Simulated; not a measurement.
The system is NaNiO2.

```
Ni Na O
1.0
     1.47259    0.85020    5.17285
    -1.47259    0.85020    5.17285
     0.00000   -1.70040    5.17285
Ni Na O
1 1 2
Direct
  0.00000 0.00000 0.00000
  0.50000 0.50000 0.50000
  0.73103 0.73103 0.73103
  0.26897 0.26897 0.26897
```

Measurements of this composition are mostly on another form, of space group No. 12.

Base run:

| Property | Result |
| --- | --- |
| Program | unnamed code |
| Functional | PBEsol |
| Potentials or basis | built-in PAW |
| Cutoff | 420 eV (not typed: the program's choice for these potentials) |
| k mesh | 10 × 10 × 10 |
| Occupations | fermi-dirac, width 0.05 eV |
| Spin | collinear spin, ferromagnetic start |
| Starting moments | [1.0, 0.0, 0.0, 0.0] μB |
| Hubbard terms | Ni d U = 2 eV |

Its results: band gap on the k mesh none (metal or under the smearing width); pressure -0.3 GPa; net moment 1.00 μB per cell; site moments Ni +0.89; Na +0.01; O +0.03 μB; largest force 0.174 eV/Å.

Q: The run is repeated on the same cell with these changes: hubbard terms from Ni d U = 2 eV to none; hubbard projectors from ortho-atomic (the default) to none. What comes out?

A: Band gap on the k mesh none (metal or under the smearing width); pressure -1.2 GPa; net moment 1.00 μB per cell; site moments Ni +0.74; Na +0.01; O +0.10 μB; largest force 0.315 eV/Å.

Caveats: a cell with one magnetic atom can't hold antiferromagnetic order, which such compounds often take; the PAW data sets come from PBE, with cores solved anew for the run's functional, which leaves a small shift of forces and pressure; the density of states is complete only up to the lowest level of the last band computed; the magnetic or orbital state may not be the lowest (some runs); semilocal functionals often make such compounds metallic where correlation or magnetic order opens a gap, which also shifts bond lengths (some runs).

Time and hardware: of two timed runs behind this (inputs of 4 atoms), the shorter took 45 s of wall time and the longer 7.7 min, on 2 threads of Arm Neoverse N1. Launch command: `dft run input.yaml --threads 2 --pin off --max-ram 5632MiB --backend cpu --events-out ev --progress --plain --runs-dir out`. The hosts were shared with other jobs. The program was a development build.
